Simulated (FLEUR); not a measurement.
# CaNi3 (R-3m) in FLEUR: band structure with PBE

Aim: the band structure of CaNi3 with PBE.

Program: FLEUR MaX-R8.1 (later development tree). These are calculated values, not measurements. Logs are shortened: lines on timing, memory, paths and dates and some standing lists are left out, and cuts for length are marked.

**1. Starting point**

It takes space group R-3m (No. 166, trigonal). The conventional cell has a = 4.977 Å, b = 4.977 Å, c = 23.991 Å, α = 90.00°, β = 90.00°, γ = 120.00°. Ni (site symmetry -3m) is surrounded by 6 Ni at 2.50 Å. Ni (site symmetry 3m) is surrounded by 6 Ni at 2.41 to 2.43 Å. Around Ni (site symmetry m) lie 7 Ni at 2.41 to 2.50 Å. Ca (site symmetry -3m) has 18 Ni at 2.87 to 3.16 Å as nearest neighbours. Ca (site symmetry 3m) has 12 Ni at 2.87 to 3.05 Å and 3 Ca at 3.14 Å as nearest neighbours.

The cell is a database's computed one.

**2. Band structure, PBE, collinear spin, ferromagnetic start**

File inp.xml:

```xml
<?xml version="1.0" encoding="UTF-8" standalone="no"?>
<fleurInput fleurInputVersion="0.39">
   <comment>
      CaNi3                                                                                               
   </comment>
   <calculationSetup>
      <cutoffs Kmax="3.5" Gmax="17.5" GmaxXC="17.5" numbands="0"/>
      <scfLoop itmax="60" minDistance="0.00001" maxIterBroyd="15" imix="Anderson" alpha="0.05" precondParam="0.0" spinf="2.0" sdNocoIR="T"/>
      <coreElectrons ctail="T" frcor="F" kcrel="0" coretail_lmax="0"/>
      <xcFunctional name="pbe" relativisticCorrections="F"/>
      <magnetism jspins="2"/>
      <soc l_soc="F" theta="0.0" phi="0.0" spav="F"/>
      <expertModes spex="0" secvar="F"/>
      <geometryOptimization l_f="F" forcealpha="1.0" forcemix="BFGS" epsdisp="0.00001" epsforce="0.00001"/>
      <ldaU l_linMix="F" mixParam="0.05" spinf="1.0"/>
   </calculationSetup>
   <cell>
      <bzIntegration valenceElectrons="192.0" mode="hist" fermiSmearingEnergy="0.00183747">
         <kPointListSelection listName="default-1"/>
         <!-- k-points included here -->
         <xi:include xmlns:xi="http://www.w3.org/2001/XInclude" href="kpts.xml"> </xi:include>
      </bzIntegration>
[... 55 lines left out ...]
         <relPos label="                   6">.0826550000 -.4198005000 -.4198005000</relPos>
         <relPos label="                   7">.4198005000 -.0826550000 .4198005000</relPos>
         <relPos label="                   8">.4198005000 .4198005000 -.0826550000</relPos>
         <relPos label="                   9">-.0826550000 .4198005000 .4198005000</relPos>
         <force calculate="T" relaxXYZ="TTT"/>
      </atomGroup>
      <atomGroup species="Calcium (Ca)">
         <relPos label="                  10">.0000000000 .0000000000 .0000000000</relPos>
         <force calculate="T" relaxXYZ="TTT"/>
      </atomGroup>
      <atomGroup species="Calcium (Ca)">
         <relPos label="                  11">.1403053300 .1403053300 .1403053300</relPos>
         <relPos label="                  12">-.1403053300 -.1403053300 -.1403053300</relPos>
         <force calculate="T" relaxXYZ="TTT"/>
      </atomGroup>
   </atomGroups>
   <output dos="F" band="F" slice="F">
      <checks vchk="F" cdinf="F"/>
      <bandDOS minEnergy="-.5*Htr" maxEnergy="0.5*Htr" sigma="0.015" storeEVData="T"/>
      <vacuumDOS vacdos="F" integ="F" star="F" nstars="0" locx1="0.0" locy1="0.0" locx2="0.0" locy2="0.0" nstm="0" tworkf="0.0"/>
      <unfoldingBand unfoldBand="F" supercellX="1" supercellY="1" supercellZ="1"/>
      <plotting iplot="0" polar="F">
         <plot TwoD="T" vec1="  1.0  0.0  0.0" vec2="  0.0  1.0  0.0" vec3="  0.0  0.0  1.0" zero="  0.0  0.0  0.0" file="plot"/>
      </plotting>
      <chargeDensitySlicing numkpt="0" minEigenval="0.0" maxEigenval="0.0" nnne="0" pallst="F"/>
      <specialOutput eonly="F"/>
      <moessbauerParams electricFieldGradient="T" isomerShift="T" coreHyperfine="T" valenceHyperfine="T"/>
      <magneticCircularDichroism mcd="F" energyLo="-10.0" energyUp="0.0"/>
   </output>
  <!-- We include the file relax.xml here to enable relaxations (see documentation) -->
  <xi:include xmlns:xi="http://www.w3.org/2001/XInclude" href="relax.xml"> <xi:fallback/> </xi:include>
</fleurInput>
```

File crystal.txt:

```
CaNi3
&input cartesian=F /
2.4885700697  1.4367765996  7.9970610000
-2.4885700697  1.4367765996  7.9970610000
0.0000000000  -2.8735531992  7.9970610000
1.8897261246
1.0 1.0 1.0

12
28 0.5000000000  0.5000000000  0.5000000000 : 1.001
28 0.3325333300  0.3325333300  0.3325333300 : 1.001
28 0.6674666700  0.6674666700  0.6674666700 : 1.001
28 0.5801995000  0.0826550000  0.5801995000 : 1.001
28 0.5801995000  0.5801995000  0.0826550000 : 1.001
28 0.0826550000  0.5801995000  0.5801995000 : 1.001
28 0.4198005000  0.9173450000  0.4198005000 : 1.001
28 0.4198005000  0.4198005000  0.9173450000 : 1.001
28 0.9173450000  0.4198005000  0.4198005000 : 1.001
20 0.0000000000  0.0000000000  0.0000000000
20 0.1403053300  0.1403053300  0.1403053300
20 0.8596946700  0.8596946700  0.8596946700

&kpt div1=6 div2=6 div3=6 gamma=T /
```

File inp.xml (bands):

```
<?xml version="1.0" encoding="UTF-8" standalone="no"?>
<fleurInput fleurInputVersion="0.39">
   <comment>
      CaNi3                                                                                               
   </comment>
   <calculationSetup>
      <cutoffs Kmax="3.5" Gmax="17.5" GmaxXC="17.5" numbands="0"/>
      <scfLoop itmax="60" minDistance="0.00001" maxIterBroyd="15" imix="Anderson" alpha="0.05" precondParam="0.0" spinf="2.0" sdNocoIR="T"/>
      <coreElectrons ctail="T" frcor="F" kcrel="0" coretail_lmax="0"/>
      <xcFunctional name="pbe" relativisticCorrections="F"/>
      <magnetism jspins="2"/>
      <soc l_soc="F" theta="0.0" phi="0.0" spav="F"/>
      <expertModes spex="0" secvar="F"/>
      <geometryOptimization l_f="F" forcealpha="1.0" forcemix="BFGS" epsdisp="0.00001" epsforce="0.00001"/>
      <ldaU l_linMix="F" mixParam="0.05" spinf="1.0"/>
   </calculationSetup>
   <cell>
      <bzIntegration valenceElectrons="192.0" mode="hist" fermiSmearingEnergy="0.00183747">
         <kPointListSelection listName="path-1"/>
         <!-- k-points included here -->
         <xi:include xmlns:xi="http://www.w3.org/2001/XInclude" href="kpts.xml"> </xi:include>
      </bzIntegration>
      <!-- symmetry operations included here -->
[... 55 lines left out ...]
         <relPos label="                   7">.4198005000 -.0826550000 .4198005000</relPos>
         <relPos label="                   8">.4198005000 .4198005000 -.0826550000</relPos>
         <relPos label="                   9">-.0826550000 .4198005000 .4198005000</relPos>
         <force calculate="T" relaxXYZ="TTT"/>
      </atomGroup>
      <atomGroup species="Calcium (Ca)">
         <relPos label="                  10">.0000000000 .0000000000 .0000000000</relPos>
         <force calculate="T" relaxXYZ="TTT"/>
      </atomGroup>
      <atomGroup species="Calcium (Ca)">
         <relPos label="                  11">.1403053300 .1403053300 .1403053300</relPos>
         <relPos label="                  12">-.1403053300 -.1403053300 -.1403053300</relPos>
         <force calculate="T" relaxXYZ="TTT"/>
      </atomGroup>
   </atomGroups>
   <output dos="F" band="T" slice="F">
      <checks vchk="F" cdinf="F"/>
      <bandDOS minEnergy="-.5*Htr" maxEnergy="0.5*Htr" sigma="0.015" storeEVData="T"/>
      <vacuumDOS vacdos="F" integ="F" star="F" nstars="0" locx1="0.0" locy1="0.0" locx2="0.0" locy2="0.0" nstm="0" tworkf="0.0"/>
      <unfoldingBand unfoldBand="F" supercellX="1" supercellY="1" supercellZ="1"/>
      <plotting iplot="0" polar="F">
         <plot TwoD="T" vec1="  1.0  0.0  0.0" vec2="  0.0  1.0  0.0" vec3="  0.0  0.0  1.0" zero="  0.0  0.0  0.0" file="plot"/>
      </plotting>
      <chargeDensitySlicing numkpt="0" minEigenval="0.0" maxEigenval="0.0" nnne="0" pallst="F"/>
      <specialOutput eonly="F"/>
      <moessbauerParams electricFieldGradient="T" isomerShift="T" coreHyperfine="T" valenceHyperfine="T"/>
      <magneticCircularDichroism mcd="F" energyLo="-10.0" energyUp="0.0"/>
   </output>
  <!-- We include the file relax.xml here to enable relaxations (see documentation) -->
  <xi:include xmlns:xi="http://www.w3.org/2001/XInclude" href="relax.xml"> <xi:fallback/> </xi:include>
</fleurInput>
```

Potentials or basis: all-electron, FLAPW.

Started as:

```console
$ inpgen -f crystal.txt -profile veryFastHighL
$ # inp.xml edited to the form shown
$ fleur_MPI
$ fleur_MPI   # second run, on inp.xml (bands)
```

The program printed:

```text
Welcome to FLEUR        (www.flapw.de)
      MaX-Release 8.1          (www.max-centre.eu)

 ========== k-point set info ==========
 Selected k-point list: default-1
 k-point list type: mesh
 6 x 6 x 6
 Number of k points: 32

 ------------Calculation Setup---------------------------
 Number of MPI-tasks      :            1
 Number of PE/node        :            1
 Number of OMP-threads    :            1
 Most efficient MPI parallelization for:
           1           2           4           8          16          32
 Additional eigenvalue parallelization possible
 Number of basis functions:         1274
 Approximate size of matrices (H+S) per k-point:         0.024 GB
 --------------------------------------------------------
 Iteration:     1   Distance:      19.53772721 me/bohr^3
 Iteration:     2   Distance:      15.38593971 me/bohr^3
 Iteration:     3   Distance:      11.71193967 me/bohr^3
 Iteration:     4   Distance:      10.33328381 me/bohr^3
 Iteration:     5   Distance:       5.02428279 me/bohr^3
 Iteration:     6   Distance:       3.72717169 me/bohr^3
 Iteration:     7   Distance:       3.84440576 me/bohr^3
 Iteration:     8   Distance:       2.66536793 me/bohr^3
 Iteration:     9   Distance:       2.67735075 me/bohr^3
 Iteration:    10   Distance:       1.56746474 me/bohr^3
[... 21 lines left out ...]
 Iteration:    32   Distance:       0.00081883 me/bohr^3
 Iteration:    33   Distance:       0.00053623 me/bohr^3
 Iteration:    34   Distance:       0.00044242 me/bohr^3
 Iteration:    35   Distance:       0.00027777 me/bohr^3
 Iteration:    36   Distance:       0.00020466 me/bohr^3
 Iteration:    37   Distance:       0.00009363 me/bohr^3
 Iteration:    38   Distance:       0.00008139 me/bohr^3
 Iteration:    39   Distance:       0.00003360 me/bohr^3
 Iteration:    40   Distance:       0.00001463 me/bohr^3
 Iteration:    41   Distance:       0.00000942 me/bohr^3

 ********************************************************************
 Run finished successfully
 Stop message:
   all done
 ********************************************************************
```

Run time: 46 min. Hardware: 1 thread of Arm Neoverse V1, shared host; peak memory 0.53 GiB.

What came out:

```
Free energy                                           : -427999.0829 eV
Band gap along the path                               : none (metal or under the smearing width)
Net moment                                            : 2.40 μB per cell
Site moments                                          : Ni +0.19, +0.37, +0.31; Ca -0.03, -0.04 μB
Valence electrons inside the program's atomic spheres : Ni 16.61, 16.62; Ca 8.63, 8.73 (radii Ni 2.11, Ca 2.66 bohr)
```

Levels at the corners of the path, in eV from the Fermi level:
Spin up:
```csv
point,band 93,band 94,band 95,band 96,band 97,band 98,band 99,band 100,band 101,band 102
Γ,-0.25,-0.25,-0.07,-0.07,0.84,0.85,1.02,1.41,1.41,1.63
L,-0.63,-0.56,-0.50,-0.49,-0.14,0.52,0.63,1.20,1.37,1.49
B1,-0.66,-0.64,-0.50,-0.50,-0.29,-0.19,0.23,0.89,1.11,1.81
B,-0.66,-0.64,-0.50,-0.50,-0.29,-0.19,0.23,0.89,1.11,1.81
Z,-0.43,-0.10,-0.10,-0.07,-0.07,0.78,0.95,0.95,1.18,1.45
Γ,-0.25,-0.25,-0.07,-0.07,0.84,0.85,1.02,1.41,1.41,1.63
X,-0.69,-0.63,-0.53,-0.48,-0.30,-0.20,0.32,0.65,1.50,1.51
Q,-0.69,-0.63,-0.53,-0.48,-0.30,-0.20,0.32,0.65,1.50,1.51
F,-0.73,-0.58,-0.54,-0.33,-0.08,0.45,0.52,1.05,1.39,1.66
P1,-0.69,-0.59,-0.49,-0.33,-0.10,0.29,0.70,1.28,1.35,1.39
Z,-0.43,-0.10,-0.10,-0.07,-0.07,0.78,0.95,0.95,1.18,1.45
L,-0.63,-0.56,-0.50,-0.49,-0.14,0.52,0.63,1.20,1.37,1.49
P,-0.69,-0.59,-0.49,-0.33,-0.10,0.29,0.70,1.28,1.35,1.39
```
Spin down:
| point | band 92 | band 93 | band 94 | band 95 | band 96 | band 97 | band 98 | band 99 |
| --- | --- | --- | --- | --- | --- | --- | --- | --- |
| Γ | -0.28 | 0.17 | 0.17 | 0.42 | 0.43 | 0.83 | 0.87 | 1.13 |
| L | -0.48 | -0.31 | -0.29 | -0.16 | -0.10 | 0.31 | 0.70 | 0.85 |
| B1 | -0.36 | -0.36 | -0.33 | -0.18 | -0.14 | -0.02 | 0.22 | 0.44 |
| B | -0.36 | -0.36 | -0.33 | -0.18 | -0.14 | -0.02 | 0.22 | 0.44 |
| Z | -0.20 | -0.20 | 0.31 | 0.31 | 0.42 | 0.43 | 0.77 | 0.93 |
| Γ | -0.28 | 0.17 | 0.17 | 0.42 | 0.43 | 0.83 | 0.87 | 1.13 |
| X | -0.37 | -0.37 | -0.34 | -0.20 | -0.15 | -0.05 | 0.22 | 0.52 |
| Q | -0.37 | -0.37 | -0.34 | -0.20 | -0.15 | -0.05 | 0.22 | 0.52 |
| F | -0.47 | -0.44 | -0.26 | -0.23 | 0.16 | 0.35 | 0.60 | 0.67 |
| P1 | -0.44 | -0.42 | -0.26 | -0.17 | 0.14 | 0.33 | 0.50 | 0.79 |
| Z | -0.20 | -0.20 | 0.31 | 0.31 | 0.42 | 0.43 | 0.77 | 0.93 |
| L | -0.48 | -0.31 | -0.29 | -0.16 | -0.10 | 0.31 | 0.70 | 0.85 |
| P | -0.44 | -0.42 | -0.26 | -0.17 | 0.14 | 0.33 | 0.50 | 0.79 |

Core levels (eV from the Fermi level):
```tsv
atom	levels
1 Ni	1s1/2 -8202.1, 2s1/2 -973.1, 2p1/2 -847.7, 2p3/2 -830.3
2 Ni	1s1/2 -8202.1, 2s1/2 -973.2, 2p1/2 -847.8, 2p3/2 -830.3
3 Ni	1s1/2 -8202.1, 2s1/2 -973.2, 2p1/2 -847.8, 2p3/2 -830.3
4 Ni	1s1/2 -8202.2, 2s1/2 -973.3, 2p1/2 -847.9, 2p3/2 -830.4
5 Ni	1s1/2 -8202.2, 2s1/2 -973.3, 2p1/2 -847.9, 2p3/2 -830.4
6 Ni	1s1/2 -8202.2, 2s1/2 -973.3, 2p1/2 -847.9, 2p3/2 -830.4
```
